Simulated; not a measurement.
The system is CrBr2.

```
Br Cr
1.0
     3.74467   -1.83106    0.00000
     3.74467    1.83106    0.00000
    -0.72685    0.00000    6.46595
Br Cr
2 1
Direct
  0.35423 0.35423 0.76677
  0.64577 0.64577 0.23323
  0.00000 0.00000 0.00000
```

The cell is a database's computed one.

Base run:

```yaml
Program: an electronic-structure code
Functional: PBEsol
Potentials_or_basis: built-in PAW
Cutoff: 420 eV
Density_cutoff: 1680 eV
k_mesh: 8 × 8 × 4
Occupations: fermi-dirac, width 0.05 eV
Spin: collinear spin, ferromagnetic start
Starting_moments: "[0.0, 0.0, 3.0] μB"
Hubbard_terms: Cr d U = 3 eV
```

Its results: band gap on the k mesh 1.44 eV, indirect (least direct gap 1.67 eV); pressure -1.0 GPa; net moment 4.00 μB per cell; site moments Br -0.05; Cr +3.58 μB; largest force 0.148 eV/Å.

The run is repeated on the same cell with these changes: hubbard terms from Cr d U = 3 eV to Cr d U = 2 eV. What comes out?

Band gap on the k mesh 1.16 eV, indirect (least direct gap 1.38 eV); pressure -1.5 GPa; net moment 4.00 μB per cell; site moments Br -0.04; Cr +3.56 μB; largest force 0.225 eV/Å.

Caveats: the magnetic or orbital state may not be the lowest; this functional lacks dispersion, which binds the layers, so the pressure and a relaxed spacing across them are unreliable; the PAW data sets come from PBE, with cores solved anew for the run's functional, which leaves a small shift of forces and pressure; the density of states is complete only up to the lowest level of the last band computed.

A k mesh can miss the band edges.

Not every run made on this cell is shown here.

Run times: of two timed runs behind this (inputs of 3 atoms), the shorter needed 17 s of wall time and the longer 23 s, on 2 threads of Intel Xeon Platinum 8488C (Sapphire Rapids). Launch command: `dft run input.yaml --threads 2 --pin off --max-ram 5632MiB --backend cpu --events-out ev --progress --plain --runs-dir out`. The hosts were shared, so the times are rough. The program was a development build.
